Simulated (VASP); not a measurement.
Here is a VASP 6.6.1 calculation.

The input INCAR:

```
SYSTEM = ZrRh
PREC = Accurate
ENCUT = 520
EDIFF = 1E-6
ISMEAR = 0
SIGMA = 0.1
LREAL = .False.
LASPH = .True.
NELM = 100
ALGO = Fast
ISIF = 2
LWAVE = .False.
LCHARG = .False.
LDIPOL = .True.
IDIPOL = 3
DIPOL = 0.5 0.5 0.500
GGA = PE
NBANDS = 64
```

File KPOINTS:

```
Automatic mesh
0
Gamma
  11 11 1
  0 0 0
```

POSCAR

```
ZrRh
1.0
    3.2937596703      0.0000000000      0.0000000000
    0.0000000000      3.2937596703      0.0000000000
    0.0000000000      0.0000000000     26.5281588460
Zr Rh
4 4
Direct
    0.5000000000      0.5000000000      0.2885517265
    0.5000000000      0.5000000000      0.4077822894
    0.5000000000      0.5000000000      0.5312638670
    0.5000000000      0.5000000000      0.6583324497
    0.0000000000      0.0000000000      0.3429357708
    0.0000000000      0.0000000000      0.4717060879
    0.0000000000      0.0000000000      0.5929541339
    0.0000000000      0.0000000000      0.7064736747
```

Potentials or basis: VASP PAW PBE potentials, release 64 (Zr_sv, Rh_pv).

Launch:

```console
$ cat potpaw_PBE.64/Zr_sv/POTCAR potpaw_PBE.64/Rh_pv/POTCAR > POTCAR
$ mpirun -np 1 vasp_std > vasp.out
```

Task: What does it give for the largest force?

Result: 0.018 eV/Å.

Task: Estimate the band gap on the k mesh.

Result: None (metal or under the smearing width).

Forces in eV/Å, atoms in the order of the input:
```
Zr   0.000  0.000 -0.009
Zr   0.000  0.000 -0.005
Zr   0.000  0.000  0.006
Zr   0.000  0.000 -0.006
Rh   0.000  0.000 -0.003
Rh   0.000  0.000  0.006
Rh   0.000  0.000 -0.007
Rh   0.000  0.000  0.018
```

The PBE single point behind this (8 atoms in its input) took 7.8 min of wall time on one MPI rank of Intel Xeon 6975P-C (Granite Rapids). The host was shared with other jobs.
